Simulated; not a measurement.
# BP (F-43m): further runs, part 2 of 2

The steps go on from the part before.

## 5. Relaxation of the atoms, LDA, collinear spin, ferromagnetic start (atoms moved at random, drawn with an rms of 0.1 Å)

input.yaml reads:

```yaml
crystal:
  lattice:
    - [3.20885057, 0.0, 0.0]
    - [1.604425285, 2.7789461106, 0.0]
    - [1.604425285, 0.9263153702, 2.6200155191]
  atoms:
    - { symbol: P, position: [0.746007, 0.764936, 0.747842], spin: 0.5 }
    - { symbol: B, position: [0.994608, 0.9849, 0.050946] }
hamiltonian:
  xc: lda
  pseudopotentials: { kind: paw, core: large }
magnetization:
  spin_polarized: true
kpoints:
  mp_grid: { grid: [8, 8, 8] }
scf:
  occupations: { method: methfessel_paxton, width: 0.05 }
output:
  forces: true
  stress: true
  write_density: true
  write_potential: true
  elf: true
  volumetric_format: npy
relax:
  f_tol: 0.01
  max_steps: 40
```

Potentials or basis: built-in PAW.

Launch:

```sh
$ dft run input.yaml --threads 2 --pin off --max-ram 5120MiB --backend cpu --events-out ev --progress --plain --runs-dir out
```

Log:

```text
Warning: output.stress: scf.convergence.dr2_threshold = 1e-7 eV (the SCF's general default) is looser than the 2e-10 eV advised for a printed stress (1e-10 eV for each atom of the cell: 2). What an SCF threshold leaves in a stress goes as its square root, and in the free energy as the threshold itself, and one threshold admits the most on a small cell: of the crystals measured, under no hybrid functional and no lock of the moments, on runs that ended without the residual-converged pass, on stresses that held no estimate of that error, the worst erred by over 100 MPa in a component at 1e-7 eV an atom and by under 5 at 1e-10. Every solve of this run answers to scf.convergence.dr2_threshold, and the tensor of one is reported: a single SCF on the reported geometry and on this run's grids (its basis.xc_grid and basis.ecutrho_ratio typed), with scf.convergence.dr2_threshold at 2e-10 eV or tighter, prints it and tightens no other solve. Else set scf.convergence.dr2_threshold to 2e-10 eV or tighter. The threshold is an SCF's pass mark: one that does not reach it within its budget of iterations ends unconverged, or closes short of it on a stop that the run arms, and scf.convergence.dr2_threshold's page says what that costs each kind of run
Warning: RAYON_NUM_THREADS=2 ignored (pool sized by the plan → 2); use --threads N
Engine: dft, aarch64-unknown-linux-gnu
Pseudopotentials: kind: paw
Pseudopotential: P, paw, valence charge 5, recommended cutoff 420 eV (normal), P.paw
Pseudopotential: B, paw, valence charge 3, recommended cutoff 420 eV (normal), B.paw
Functional definition: SPW92
  exchange = slater_x
  correlation = pw_c
Crystal: 2 atoms, lattice volume = 23.363 Å³
Basis set: ecut = 420 eV, 459 PW (Γ)
Bands: 9, of which v1, the nominal top of the filled ones, is band 4 counted from 1 (3 counted from 0)
Symmetry: 1 space group operations
Space group: P1 (ITA 1), of the structure as read, at distance tolerance 2.9e-5 Å
Magnetic group: BNS 1.1 (UNI 1), of the structure as read, at distance tolerance 2.9e-5 Å
k-points: 260 of 512 (time reversal used)
Non-local potential: P, projectors of the file, l = 0: 2, l = 1: 2, l = 2: 2
Non-local potential: B, projectors of the file, l = 0: 2, l = 1: 2, l = 2: 1
PAW form: soft (Blöchl's): semilocal exchange-correlation on the pseudo side does not see the compensation charge
PAW frozen core: P, regenerated for the run's functional, and the local potential with it (the file was generated under x = pbe(κ = 0.804, μ = 0.2195149727645171), c = pbe(β = 0.06672455060314922))
PAW frozen core: B, regenerated for the run's functional, and the local potential with it (the file was generated under x = pbe(κ = 0.804, μ = 0.2195149727645171), c = pbe(β = 0.06672455060314922))
PAW one-centre angular grid: P, 110 points (default); XC on 64 Gauss nodes
PAW one-centre angular grid: B, 110 points (default); XC on 64 Gauss nodes
Initial density: superposition of atomic densities (chi_scale 0.1, normalization cell)
Starting moments: Σ|m| = 0.5 μB on 1 of 2 sites
Initial wavefunctions: pseudopotential atomic-orbital guess
Functional: x = slater, c = lda
SCF iter   1: F=—  HF=-877.131102 eV  |F-HF|=—  |Δ(HF+E_count)|=         —  Δρ=4.79e-2 (↑4.72e-2 ↓4.79e-2)  dr2=2.12e0  dr2_m=3.66e-2  M=0.000 μB ∫|m|=0.053 μB  β_m=0.30  ethr=3.10e-3  ⟨swp⟩=6.4  Hψ=41676  notcnv=0
preconditioner: auto → none  [insulator: Δε(μ)=0.553 eV  Ē_g=13.945 eV  σ=0.050 eV  W_gap=1.00  n_scr=0 (ndim 8)  ℏωp=21.7 eV  f_vac=0.000  D(μ)=-0.00/eV (n_scr^D=0)  ε∞_Penn≈3.4]
[... 51 lines left out ...]
SCF iter   4: F=-876.623616 eV  HF=-876.623616 eV  |F-HF|=1.14e-12  |Δ(HF+E_count)|=  3.41e-13  S|Δr|=    0.00e0  Δρ=1.42e-7 (↑1.42e-7 ↓1.19e-7)  dr2=3.34e-12  dr2_m=2.14e-12  M=0.000 μB ∫|m|=0.000 μB  ethr=1.00e-12  ⟨swp⟩=3.7  Hψ=17772  notcnv=0
the starting moments were not kept: the SCF closed with an absolute magnetisation of 6.7e-7 μB, where they sum to 0.5 μB in size (1 site). That is at most 0.1 of that sum. Measured as dr2_m measures the in/out step, that magnetisation stands 1.0e-13 eV from none, at or under the dr2_threshold of 1.0e-7 eV: it is no larger than a step whose dr2_m would equal this threshold.
SCF 4 converged in 4 iterations: F = -876.623616 eV  dr2 = 3.34e-12
relax step   4: F+E_penalty+E_count = -876.62361562 eV  Δ(F+E_penalty+E_count) = -1.764e-9 eV  max|allowed force component| = 1.023e-2 eV/Å  Δτ_max = 0.0000 Å  (4 SCF iters, accepted)
SCF iter   1: F=—  HF=-876.623619 eV  |F-HF|=—  |Δ(HF+E_count)|=         —  Δρ=2.51e-5 (↑2.39e-5 ↓2.51e-5)  dr2=3.58e-7  dr2_m=3.58e-9  M=0.000 μB ∫|m|=0.000 μB  β_m=0.30  ethr=4.98e-8  ⟨swp⟩=2.0  Hψ=15096  notcnv=0  defer=520
preconditioner: auto → none  [insulator: Δε(μ)=1.216 eV  Ē_g=13.818 eV  σ=0.050 eV  W_gap=1.00  n_scr=0 (ndim 8)  ℏωp=21.7 eV  f_vac=0.000  D(μ)=-0.00/eV (n_scr^D=0)  ε∞_Penn≈3.5]
SCF iter   2: F=—  HF=-876.623619 eV  |F-HF|=—  |Δ(HF+E_count)|=   8.21e-8  S|Δr|=    0.00e0  Δρ=1.61e-5 (↑1.54e-5 ↓1.61e-5)  dr2=1.34e-7  dr2_m=1.90e-9  M=0.000 μB ∫|m|=0.000 μB  β_m=0.54  ethr=4.48e-9  ⟨swp⟩=1.1  Hψ=8877  notcnv=0  defer=520
iter 3 did not close the SCF: its close was put off for a magnetic moment that had not settled (scf_convergence_deferred on its scf_iter line)
SCF iter   3: F=-876.623618 eV  HF=-876.623618 eV  |F-HF|=1.53e-10  |Δ(HF+E_count)|=   3.81e-8  S|Δr|=    0.00e0  Δρ=1.71e-6 (↑1.71e-6 ↓1.65e-6)  dr2=1.15e-9  dr2_m=9.54e-11  M=0.000 μB ∫|m|=0.000 μB  β_m=0.69  ethr=1.25e-9  ⟨swp⟩=7.9  Hψ=19397  notcnv=0
SCF iter   4: F=-876.623618 eV  HF=-876.623618 eV  |F-HF|=9.09e-12  |Δ(HF+E_count)|=  4.15e-11  S|Δr|=    0.00e0  Δρ=2.98e-7 (↑2.70e-7 ↓2.98e-7)  dr2=3.43e-11  dr2_m=4.14e-12  M=0.000 μB ∫|m|=0.000 μB  ethr=1.44e-11  ⟨swp⟩=4.4  Hψ=19013  notcnv=0
the starting moments were not kept: the SCF closed with an absolute magnetisation of 9.1e-7 μB, where they sum to 0.5 μB in size (1 site). That is at most 0.1 of that sum. Measured as dr2_m measures the in/out step, that magnetisation stands 1.7e-13 eV from none, at or under the dr2_threshold of 1.0e-7 eV: it is no larger than a step whose dr2_m would equal this threshold.
SCF 5 converged in 4 iterations: F = -876.623618 eV  dr2 = 3.43e-11
relax step   5: F+E_penalty+E_count = -876.62361850 eV  Δ(F+E_penalty+E_count) = -2.874e-6 eV  max|allowed force component| = 3.119e-5 eV/Å  Δτ_max = 0.0003 Å  (4 SCF iters, accepted)
NSCF: frozen V_eff on 260 k-points
the band table was solved once a step of the walk had ended and its energy, with any forces and stress, was formed, with the checks that follow a solve (44432 applications of the Hamiltonian). They found nothing against the state; the energy, forces and stress were not computed again (output.eigenvalues in the input reference)
SCF converged after 4 iterations
Stability not checked: this state was not tested for a lower state beside it, because cold or Methfessel-Paxton smearing, or corrected tetrahedra, fill the levels in a way that the test cannot read (fill_not_monotonic; see scf.lower_state_search)
Magnetization: 0.0000 μB (4.0000 up, 4.0000 down)
Absolute magnetization: 0.0000 μB (∫|ρ↑−ρ↓|, with the PAW one-centre terms)
Spin contamination: 0.0000 ħ² per cell (⟨S²⟩ above its minimum at these occupations)
Per-site moments (μB) at R_I (Å): [(6.800755159277076e-9, 0.8105666859729895), (-9.615092661054426e-9, 0.8105666859729895)]
Free energy (F): -876.623618 eV
Harris-Foulkes:  -876.623618 eV  (|F-HF|=9.09e-12)
Internal energy: -876.623618 eV  (E = F + TS)
E sigma→0 (E₀):  -876.623618 eV
Fermi energy:    9.663775 eV
Step filling:    the computed levels leave a gap of 1.2164 eV = 24.3 smearing widths at the electron count; against every level under it full and every level over it empty, smearing changes F+E_penalty+E_count by +1.29e-65 meV and its σ→0 estimate by -9.43e-64 meV
--- Per-component energies (eV) ---
  E_band       = 20.750169
  E_kinetic    = 122.045417
  E_local      = -70.117328  (includes V_loc(G=0)·N_el)
  E_nonlocal   = 46.883021
  E_hartree    = 16.970764
  E_xc         = -94.410253
  E_vxc        = -100.559289  (∫ρ·V_xc dr)
  E_paw        = -612.666906  (= ΣΔE_a)
  E_vpaw       = -11.443179  (= ΣTr[D̂ρ^β])
  E_aug_tail   = -0.000000  (compensation charges beyond the density's cutoff)
  E_ewald      = -285.491518
  E_core_change = 0.163186  (= ΣΔE_core)
  E_smearing   = 0.000000  (= −TS)
  E_closure    = 0.000000  (closes the sum)
  Σ components = -876.623618   (vs F -876.623618, Δ=0.00e0)
--- Forces (eV/Å), atoms counted from 1 ---
  atom   1  P     -0.00000280    -0.00000315     0.00002885
  atom   2  B      0.00000309     0.00000384    -0.00003353
  max |Σ_I F_I| component: 4.68e-6 eV/Å
--- Stress (GPa, compression-positive) ---
       -5.211834       0.000005       0.000004
        0.000005      -5.211856       0.000008
        0.000004       0.000008      -5.211640
  P = ⅓ Tr σ = -5.2118 GPa (-52.118 kbar)
--- Band table (eV; the first three rows and the last of 520) ---
  k-point 0 ↑: bands = ["-6.3395", "9.0563", "9.0563", "9.0563", "12.4322", "12.4322", "12.4322", "16.4065", "20.3102"]
  k-point 1 ↑: bands = ["-6.0590", "7.2157", "8.6305", "8.6305", "12.9498", "13.0187", "13.0187", "17.1741", "20.1905"]
  k-point 2 ↑: bands = ["-5.2357", "4.2349", "7.9454", "7.9454", "13.0227", "13.7795", "13.7795", "18.5369", "19.9227"]
  k-point 259 ↓: bands = ["-3.0114", "0.0466", "7.3084", "7.3084", "12.8190", "13.7250", "13.7251", "18.9730", "23.4569"]
--- Relaxed structure (5 steps of the walk, 5 accepted, 0 SCFs on fresh bases) ---
  F+E_penalty+E_count = -876.62361850 eV   max|allowed force component| = 3.119e-5 eV/Å
  atoms:
    - { symbol: P, position: [0.74530760381658, 0.749918123040549, 0.7743937153620479] }
    - { symbol: B, position: [0.9953073961834198, 0.9999178769594512, 0.02439428463795221] }
```

rho_z.tsv:

```text
# z_ang	rho[e/angstrom^3]	rho_spin[e/angstrom^3]
# format = dft-planar-average/11
# lattice	3.208850570	0.000000000	0.000000000
# lattice	1.604425285	2.778946111	0.000000000
# lattice	1.604425285	0.926315370	2.620015519
# sites	2
# site	15	4.837225185	2.801314852	2.028923552
# site	5	4.837225037	2.801314696	0.063913404
0.000000	4.770880e-1	3.556162e-7
0.133702	4.308075e-1	3.873394e-7
0.267404	3.823017e-1	3.689043e-7
0.401106	3.372468e-1	3.112194e-7
0.534808	2.975620e-1	2.318048e-7
0.668511	2.637364e-1	1.461420e-7
[... 16 lines left out ...]
2.941446	5.263300e-1	1.730223e-7
3.075148	5.118450e-1	2.777443e-7
```

v_z.tsv:

```text
# z_ang	v_es[eV]	v_tot_up[eV]	v_tot_dn[eV]
# format = dft-planar-average/11
# xc	lda
# density_cutoff_ev	1680
# datasets	P=:simpson_from_first_knot:soft:shift=-1724147	B=:simpson_from_first_knot:soft:shift=-760788
# lattice	3.208850570	0.000000000	0.000000000
# lattice	1.604425285	2.778946111	0.000000000
# lattice	1.604425285	0.926315370	2.620015519
# sites	2
# site	15	4.837225185	2.801314852	2.028923552
# site	5	4.837225037	2.801314696	0.063913404
0.000000	-3.474259e0	-1.600187e1	-1.600187e1
0.133702	-1.546068e0	-1.366003e1	-1.366002e1
0.267404	5.062884e-1	-1.110410e1	-1.110409e1
0.401106	2.595293e0	-8.470133e0	-8.470129e0
0.534808	4.721917e0	-5.815982e0	-5.815979e0
0.668511	6.770553e0	-3.298380e0	-3.298377e0
[... 16 lines left out ...]
2.941446	-6.064315e0	-1.909648e1	-1.909648e1
3.075148	-5.059370e0	-1.789224e1	-1.789223e1
```

Wall time 38 s (2 threads of Arm Neoverse V1, shared host); peak memory 0.45 GiB.

Results:

* Free energy: -876.6236 eV
* Energy gained by relaxing: 112.9 meV/atom
* Ionic steps: 5
* Pressure after relaxing: -5.2 GPa
* Band gap on the k mesh: 1.22 eV, indirect (least direct gap 3.38 eV)
* Net moment: 0.00 μB per cell
* Absolute moment: 0.00 μB per cell

Step by step:
```csv
step,energy change (eV),largest force (eV/Å)
1,0.0000,3.2695
2,-0.1577,1.7162
3,-0.2258,0.0103
4,-0.2258,0.0104
5,-0.2258,0.0000
```

Final structure:
```yaml
crystal:
  lattice:
    - [3.20885, 0.00000, 0.00000]
    - [1.60443, 2.77895, 0.00000]
    - [1.60443, 0.92632, 2.62002]
  atoms:
    - { symbol: P, position: [0.74531, 0.74992, 0.77439] }
    - { symbol: B, position: [0.99531, 0.99992, 0.02439] }
```

Caveat: the PAW data sets come from PBE, with cores solved anew for the run's functional, which leaves a small shift of forces and pressure; the starting moments weren't kept; the thresholds are loose for stress. A k mesh can miss the band edges.

## 6. Single point, HISS (cell strained at random at fixed volume)

run.py reads:

```python
import json

import ase.io
import numpy as np

import dft as az

atoms = ase.io.read("POSCAR", format="vasp")

calculation = (
    az.Crystal.from_ase(atoms)
    .calculation()
    .kpoints(6, 6, 6)
    .functional("hiss")
    .pseudopotentials(kind="paw", core="large")
    .occupations(method="fermi_dirac", width=0.05)
    .exact_exchange(singularity="none")
    .forces()
    .stress()
    .band_table(publish=True)
)
outcome = calculation.run(threads=2, events_out="events.jsonl")

report = outcome.report
for line in open("events.jsonl"):
    event = json.loads(line)
    if event["event"] == "scf_iter":
        d = event["data"]
        print(f"SCF {d['iter']:3d}  HF = {d['harris_foulkes_ev']:.6f} eV  dr2 = {d['dr2_ev']:.2e} eV")
    elif event["event"] in ("relax_step", "md_step"):
        d = event["data"]
        print(f"{event['event']} {d['step']:3d}  E = {d['lagrangian_ev']:.6f} eV")
np.set_printoptions(precision=5, suppress=True, linewidth=110)
print("converged:", report["converged"], "after", report["n_iterations"], "iterations")
print(f"free energy {report['free_energy_ev']:.6f} eV, Fermi level {report['fermi_energy_ev']:.4f} eV")
for key in ("band_edges_ev", "magnetization_mub", "site_moments_mub", "site_moments_nc_mub", "forces_ev_ang",
                "stress_gpa"):
    if report.get(key) is not None:
        print(key, np.array(report[key]), sep="\n")
```

POSCAR reads:

```
BP
1.0
    0.0242430000      2.2676330000      2.3009410000
    2.3269140000      0.0274950000      2.2976890000
    2.2972730000      2.2347400000      0.0571360000
P B
1 1
Direct
    0.7500000000      0.7500000000      0.7500000000
    0.0000000000      0.0000000000      0.0000000000
```

Potentials or basis: built-in PAW large core.

Launch:

```sh
$ python run.py
```

Run time: 34 s. Hardware: 2 threads of Arm Neoverse V1, shared host; peak memory 1.1 GiB.

Results (log left out):

```yaml
Free_energy: -914.1860 eV
Pressure: -3.1 GPa
Largest_force: 0.274 eV/Å
Band_gap_on_the_k_mesh: 2.02 eV, indirect (least direct gap 4.27 eV)
```

Forces in eV/Å, atoms in the order of the input:
```
P    0.196  0.183 -0.056
B   -0.196 -0.183  0.056
```

Stress tensor (GPa, compression positive):
```
-7.27  0.75 -5.13
 0.75  1.06 -6.03
-5.13 -6.03 -3.06
```

Levels at points of the mesh, in eV from the valence-band top:
```
              k point  band 2  band 3  band 4  band 5  band 6  band 7
   (0.00, 0.00, 0.00)   -0.30   -0.16    0.00    4.27    4.67    5.09
  (0.00, 0.00, -0.50)  -10.77   -2.53   -2.19    4.67    5.78    6.23
  (0.00, -0.50, 0.00)  -10.73   -2.38   -1.96    5.13    5.97    6.24
 (0.00, -0.50, -0.50)  -10.50   -4.96   -4.53    2.33    3.02   14.37
  (-0.50, 0.00, 0.00)  -10.73   -2.28   -2.02    4.92    5.86    6.65
 (-0.50, 0.00, -0.50)  -10.22   -5.24   -4.89    2.02    2.59   14.38
 (-0.50, -0.50, 0.00)  -10.38   -4.94   -4.85    2.32    2.68   14.19
(-0.50, -0.50, -0.50)  -10.69   -2.19   -1.82    5.32    6.17    6.46
```

Caveat: the PAW data sets were made with another functional, which shifts forces and pressure a little; the thresholds are loose for stress.

## 7. Overview

| task | level | potentials or basis | spin | cell | k mesh | smearing | driver | optimizer | fmax | steps | filter | other keys | gap on the mesh (eV) | pressure (GPa) | moment (μB) | relaxed volume (Å³/atom) |
| --- | --- | --- | --- | --- | --- | --- | --- | --- | --- | --- | --- | --- | --- | --- | --- | --- |
| relaxation of cell and atoms | PBE+D4 | built-in PAW small core | off | relaxed | 7 × 7 × 7 | fixed | calculator | FIRE | 0.01 | 30 | FrechetCellFilter | - | 1.21 | -0.1 | - | 11.43 |
| relaxation of cell and atoms | LDA+D3(BJ)+ATM | built-in PAW | off | relaxed | 10 × 10 × 10 | cold 0.05 eV | chain | - | - | - | - | hamiltonian.xc = lda; basis.ecutrho_ratio = 8 | 1.12 | 0.0 | - | 11.06 |
| relaxation of the atoms | LDA | built-in PAW large core | collinear, ferromagnetic start | atoms relaxed from: atoms moved at random, drawn with an rms of 0.1 Å | 8 × 8 × 8 | methfessel-paxton 0.05 eV | chain | - | - | - | - | - | 1.22 | -5.2 | 0.00 | - |
| relaxation of the atoms | LDA | built-in PAW | collinear, ferromagnetic start | atoms relaxed from: atoms moved at random, drawn with an rms of 0.1 Å | 8 × 8 × 8 | methfessel-paxton 0.05 eV | - | - | - | - | - | - | 1.22 | -5.2 | 0.00 | - |
| single point | HISS | built-in PAW large core | off | cell strained at random at fixed volume | 6 × 6 × 6 | fermi-dirac 0.05 eV | chain | - | - | - | - | - | 2.02 | -3.1 | - | - |

Alike in all rows: cutoff (eV) 420.

Caveats: the thresholds are loose for stress (some runs); the starting moments weren't kept (some runs); odd divisions of the mesh miss points on the zone boundary, where band edges often lie, so the gap on the mesh can be too wide (some runs); the dispersion damping was fitted for another functional or another form of the correction (some runs); the PAW data sets come from PBE, with cores solved anew for the run's functional, which leaves a small shift of forces and pressure (some runs); the PAW data sets were made with another functional, which shifts forces and pressure a little (some runs).

Total energies depend on the potentials used, so only differences within one code and one set of settings carry meaning.
